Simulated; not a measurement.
SiC with Al replacing Si, one structure, two calculations

Cell: a supercell of SiC (space group P6_3mc) built from a structure deposited in the COD, with the ions relaxed around the defect (PBE).

```cif
data_AlSi23C24
_symmetry_space_group_name_H-M 'P3m1'
_symmetry_Int_Tables_number 156
_cell_length_a 6.1900
_cell_length_b 6.1900
_cell_length_c 15.1700
_cell_angle_alpha 90.000
_cell_angle_beta 90.000
_cell_angle_gamma 120.000
loop_
_atom_site_label
_atom_site_type_symbol
_atom_site_symmetry_multiplicity
_atom_site_Wyckoff_symbol
_atom_site_fract_x
_atom_site_fract_y
_atom_site_fract_z
Al Al 1 a 0.0000 0.0000 0.1248
Si2 Si 3 d 0.0045 0.5022 0.1268
Si5 Si 1 a 0.0000 0.0000 0.6250
Si6 Si 3 d 0.9996 0.4998 0.6248
Si9 Si 3 d 0.1678 0.3355 0.2906
Si11 Si 1 c 0.6667 0.3333 0.2909
Si13 Si 3 d 0.3332 0.1666 0.7923
Si14 Si 1 b 0.3333 0.6667 0.7910
Si17 Si 3 d 0.1660 0.3321 0.9584
Si19 Si 1 c 0.6667 0.3333 0.9601
Si21 Si 3 d 0.3335 0.1668 0.4575
Si22 Si 1 b 0.3333 0.6667 0.4585
C25 C 1 a 0.0000 0.0000 0.9931
C26 C 3 d 0.0007 0.5004 0.9998
C29 C 1 a 0.0000 0.0000 0.4998
C30 C 3 d 0.9994 0.4997 0.5000
C33 C 3 d 0.1719 0.3438 0.1686
C35 C 1 c 0.6667 0.3333 0.1666
C37 C 3 d 0.3335 0.1667 0.6669
C38 C 1 b 0.3333 0.6667 0.6659
C41 C 3 d 0.1676 0.3353 0.8323
C43 C 1 c 0.6667 0.3333 0.8337
C45 C 3 d 0.3333 0.1667 0.3334
C46 C 1 b 0.3333 0.6667 0.3359
```

One atom of each set is listed.

First run. Method: Kohn–Sham DFT, PBE, plane waves and PAW, scalar-relativistic, 420 eV cutoff, Γ-centred 4×4×2 k-points, Fermi–Dirac smearing 0.01 eV, cell charge -1.

| site | V_zz (10²¹ V/m²) | η |
| --- | --- | --- |
| Al | 0.55 | 0.00 |
| Si2 | 1.63 | 0.34 |
| Si6 | -0.36 | 0.16 |
| Si9 | -1.59 | 0.19 |
| Si11 | -0.58 | 0.00 |
| Si17 | -1.52 | 0.90 |
| Si19 | 1.30 | 0.00 |
| Si22 | -1.12 | 0.00 |
| C25 | -1.03 | 0.00 |
| C26 | 0.13 | 0.01 |
| C33 | -1.43 | 0.29 |
| C37 | -0.060 | 0.61 |
| C38 | -0.14 | 0.00 |
| C46 | -0.063 | 0.00 |

Second run. The same atoms and settings, except that the functional is r2SCAN and the cutoff is 500 eV.

Task: What does the second run give?

Result: 

```
site    V_zz     η  change of V_zz
  Al    0.53  0.00           -0.02
 Si2    1.64  0.32           +0.01
 Si6   -0.35  0.16           +0.01
 Si9   -1.62  0.19           -0.03
Si11   -0.60  0.00           -0.02
Si17   -1.55  0.92           -0.03
Si19    1.34  0.00           +0.04
Si22   -1.10  0.00           +0.02
 C25   -1.11  0.00           -0.08
 C26    0.14  0.06           +0.01
 C33   -1.50  0.26           -0.07
 C37  -0.070  0.53           -0.01
 C38   -0.15  0.00           -0.01
 C46  -0.074  0.00           -0.01
```

The largest change of V_zz is on C25, from -1.03 to -1.11. In per cent, |V_zz| changes by -2 on Al, -2 to +4 on Si, +5 to +7 on C (all sites that start above 0.5). The table leaves out 10 of the 24 sites, with |V_zz| up to 0.75; their tensors move by 0.01 at most along any direction. The statements above cover all sites.

The defect repeats with the cell of 48 atoms, so it feels its images: sites between two images don't show the values beside a lone defect, and zeros or small values of η there can come from the images' arrangement. C and Si carry a gradient in the pure host already, so the values there aren't the defect's effect alone. The relaxation keeps the site symmetry 3m of the start, so the impurity can move only along its axis; a start off the site could end lower. A uniform background compensates the cell's charge.
For the second run: With these PAW files V_zz is typically within 2 to 3 % of all-electron values, but misses above 10 % occur on Al.

Of two timed runs behind this (inputs of 48 atoms), the shorter took 3.1 min of wall time and the longer 4.2 min, on one thread of Arm Neoverse V1. Launch command: `dft run input.yaml --threads 1 --pin off --max-ram 3072MiB --backend cpu --events-out ev --progress --plain --runs-dir out`. The machines were shared, and the program was a development build.
